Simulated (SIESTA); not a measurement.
The system is Au.

```
Au
1.0
     0.00000    2.03500    2.03500
     2.03500    0.00000    2.03500
     2.03500    2.03500    0.00000
Au
1
Direct
  0.00000 0.00000 0.00000
```

```yaml
Program: SIESTA 5.4.2
Task: relaxation of cell and atoms
Functional: PBE
Potentials_or_basis: PseudoDojo 0.4 standard (PBE files)
Basis: SZ (energy shift 0.01 Ry)
Grid_cutoff: 800 Ry
Energy_shift: 0.01 Ry
k_mesh: 11 × 11 × 11
Occupations: fermi-dirac, width 0.05 eV
Spin: no spin polarisation
```

At the start: pressure 22.6 GPa; volume 16.85 Å³/atom.

Task: Where does the relaxation end?

Result: Over 5 steps the energy falls by 149.2 meV/atom and the volume is 19.39 Å³/atom (+15.0 %); space group Fm-3m (No. 225, to 0.05 Å).

Step by step:
| step | energy change (eV) | largest force (eV/Å) | pressure (GPa) | volume (Å³) |
| --- | --- | --- | --- | --- |
| 1 | 0.0000 | 0.0000 | 22.56 | 16.85 |
| 2 | -0.0686 | 0.0000 | 15.28 | 17.45 |
| 3 | -0.1318 | 0.0000 | 6.09 | 18.42 |
| 4 | -0.1488 | 0.0000 | -0.73 | 19.51 |
| 5 | -0.1492 | 0.0000 | -0.06 | 19.39 |

Final structure:
```
Au
1.0
     0.00001    2.13224    2.13224
     2.13224    0.00001    2.13224
     2.13224    2.13224    0.00001
Au
1
Direct
  0.00000 0.00000 0.00000
```

Caveat: the basis has no polarisation orbitals; short orbitals over semicore shells can move pressures by several GPa; the volume moved by over 15 %; the volume moved by +15 % from the deposited cell, more than functionals usually miss; the basis of atomic orbitals isn't converged, which shifts pressures, moduli and gaps.

The PBE cell relaxation behind this took 11 s of wall time on one thread of Arm Neoverse V2. Command: `siesta Au.fdf > Au.out 2>&1`. The host was shared with other jobs.
